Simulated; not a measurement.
# Two runs on LiPt

Structure from Materials Project entry mp-11807 (possibly hypothetical), not relaxed further. The listed cell was then made from it by scaling, straining or moving an atom.

First run: DFT, PBE, all-electron LAPW, scalar-relativistic.

Command: `dft run input.yaml --threads 1 --pin off --max-ram 2048MiB --backend cpu --events-out ev --progress --plain --runs-dir out` The run took 2.8 min on 1 thread of Arm Neoverse V2 (shared host), peak memory 1.3 GiB.

```yaml
crystal:
  lattice:
    - [2.746276649, 0.0137313832, 0.0]
    - [-1.3612465978, 2.3714796522, 0.0]
    - [0.0, 0.0, 4.17046502]
  atoms:
    - { symbol: Li, position: [0.0, 0.0, 0.5] }
    - { symbol: Pt, position: [0.6666666667, 0.3333333333, 0.0] }
kpoints:
  mp_grid: { grid: [14, 14, 8] }
scf:
  occupations: { method: fermi_dirac, width: 0.03 }
hamiltonian:
  xc: pbe
  pseudopotentials: { kind: all_electron, lapw: { basis_error: 0.0005 } }
output:
  forces: true
  stress: true
  eigenvalues: true
```

Result: converged; pressure 2.48 GPa; largest force 0.018 eV/Å; 8 SCF iterations.

Spin polarisation is left out, and whether a magnetic state lies lower isn't shown here.

No spin–orbit coupling, which matters for the heavy atoms here.

The input is then changed:

```diff
@@ -10,5 +10,5 @@
   mp_grid: { grid: [14, 14, 8] }
 scf:
-  occupations: { method: fermi_dirac, width: 0.03 }
+  occupations: { method: cold, width: 0.025 }
 hamiltonian:
   xc: pbe
```

Question: What does the second run give?

Answer: It converged; energy at zero smearing +0.1 meV/atom from the first run; pressure 2.49 GPa; largest force 0.019 eV/Å; 8 SCF iterations.

The results part of its log:

```
SCF 1 converged in 8 iterations: F = -501163.244558 eV  dr2 = 1.95e-8
SCF converged after 8 iterations
Stability not checked: this state was not tested for a lower state beside it, because cold or Methfessel-Paxton smearing, or corrected tetrahedra, fill the levels in a way that the test cannot read (fill_not_monotonic; see scf.lower_state_search)
Free energy (F): -501163.244558 eV
Harris-Foulkes:  -501163.244558 eV  (|F-HF|=1.30e-8)
Internal energy: -501163.244547 eV  (E = F + TS)
E sigma→0 (E₀):  -501163.244554 eV
Entropy (-TS):   -0.000010 eV (-0.005 meV/atom)
Fermi energy:    16.976346 eV
--- Per-component energies (eV) ---
  E_band       = -3836.724982
  E_kinetic    = 569094.602760
  E_xc         = -9746.043191
  E_electrostatic = -1060511.804117  (all electrons and nuclei)
  E_smearing   = -0.000010  (= −TS)
  E_closure    = 0.000000  (closes the sum)
  E_atoms      = -501154.002460  (free atoms, spherical and without spin; not in F)
  Σ components = -501163.244558   (vs F -501163.244558, Δ=0.00e0)
  Basis errors (estimates in eV, not in F): energy 7.4e-5 per atom: plane waves 5.8e-5 (3.0e-5 summed), levels above the bands 0.0e0, relativity 9.5e-9, radial functions 1.6e-5, core shells 1.6e-7; eigenvalues (radial functions only) 9.7e-7; not estimated: angular momenta, meshes, grids; target (lapw.basis_error) 5.0e-4; muffin-tin radii Li 1.248 Å, Pt 1.367 Å
--- Forces (eV/Å), atoms counted from 1 ---
  atom   1  Li     0.01949226     0.00023374     0.00000000
  atom   2  Pt    -0.01949206    -0.00023338     0.00000000
  max |Σ_I F_I| component: 3.61e-7 eV/Å
--- Stress (GPa, compression-positive) ---
        2.334959      -0.961044       0.000000
       -0.961044       2.359260       0.000000
        0.000000       0.000000       2.769598
  P = ⅓ Tr σ = 2.4879 GPa (24.879 kbar)
--- Band table (eV; the first three rows and the last of 500) ---
  k-point 0: bands = ["-286.0160", "-286.0153", "-285.9763", "-285.9541", "-285.9524", "-81.1905", "-49.7685", "-49.7642", "-49.6981", "-49.6971", "-49.6960", "-49.6919", "-49.6903", "-35.2839", "-35.2785", "-35.2776", "-28.5769", "8.8544", "12.3787", "13.7203", "13.8917", "16.0925", "16.1320", "17.5223", "24.5539", "32.8207", "33.4800"]
  k-point 1: bands = ["-286.0160", "-286.0153", "-285.9763", "-285.9541", "-285.9524", "-81.1905", "-49.7685", "-49.7642", "-49.6981", "-49.6971", "-49.6960", "-49.6919", "-49.6903", "-35.2839", "-35.2790", "-35.2776", "-28.5762", "8.8885", "12.4672", "13.7227", "13.8940", "16.0824", "16.1222", "17.1037", "25.1309", "32.7587", "33.4848"]
  k-point 2: bands = ["-286.0160", "-286.0153", "-285.9763", "-285.9541", "-285.9524", "-81.1905", "-49.7685", "-49.7642", "-49.6981", "-49.6971", "-49.6960", "-49.6919", "-49.6903", "-35.2839", "-35.2802", "-35.2776", "-28.5745", "8.9707", "12.7441", "13.7283", "13.8995", "16.0583", "16.0987", "16.1567", "26.5373", "32.6033", "33.4299"]
  k-point 499: bands = ["-286.0160", "-286.0153", "-285.9763", "-285.9541", "-285.9524", "-81.1640", "-49.7680", "-49.7662", "-49.6970", "-49.6965", "-49.6956", "-49.6937", "-49.6909", "-35.6854", "-35.3868", "-35.2263", "-28.5331", "10.9648", "12.2103", "15.0675", "15.2127", "17.5670", "18.0620", "18.2151", "22.7529", "25.3287", "30.5903"]
```
